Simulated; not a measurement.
Runs of the program on MgSe. It takes space group F-43m (No. 216, cubic). The conventional cell has a = 5.938 Å, b = 5.938 Å, c = 5.938 Å, α = 90.00°, β = 90.00°, γ = 90.00°. Se (site symmetry -43m) is surrounded by 4 Mg at 2.57 Å. Around Mg (site symmetry -43m) lie 4 Se at 2.57 Å. The cell comes from a database or a generator and needn't be the stable form of this composition.

```csv
task,level,potentials or basis,cell,k mesh,cutoff (eV),basis error allowed,mesh quality,gap on the mesh (eV),pressure (GPa),V0 of scaled cells (Å³/atom),B0 (GPa)
band structure,r2SCAN,"all-electron LAPW, scalar-relativistic",as given,8 × 8 × 8,226,0.001 eV/atom,not flagged,3.36,0.2,-,-
relaxation of cell and atoms,r2SCAN,"all-electron LAPW, scalar-relativistic",relaxed,8 × 8 × 8,-,0.001 eV/atom,not flagged,(c),0.0,-,-
single point,PBE0,all-electron PAW datasets made for the crystal,as given,4 × 4 × 4,250,-,coarse,(a),-,-,-
equation of state,r2SCAN,"all-electron LAPW, scalar-relativistic",as given,8 × 8 × 8,-,0.001 eV/atom,not flagged,-,-,(b),50
equation of state,PBEsol,"all-electron LAPW, scalar-relativistic",as given,8 × 8 × 8,-,0.001 eV/atom,not flagged,-,-,26.15,48
```

Alike in all rows: no spin polarisation; smearing fermi-dirac 0.05 eV.

Problem. Estimate the missing entries.

Solution. (a) 4.32; (b) 26.28; (c) 3.34.

Caveats: some runs use coarse meshes.

A k mesh can miss the band edges, and the runs leave out spin-orbit coupling on Se.

Not every run made on this cell is shown here.

Wall times with 2 atoms in the input: r2SCAN band structure, 17 s; PBE0 single point, 23 s; r2SCAN cell relaxation, 37 s; PBEsol equation of state, 78 s; r2SCAN equation of state, 81 s. They ran on one thread of Arm Neoverse N1 or Intel Xeon at 2.7 GHz. This isn't a like-for-like benchmark. The hosts were shared, so the times are rough. The program was a development build.
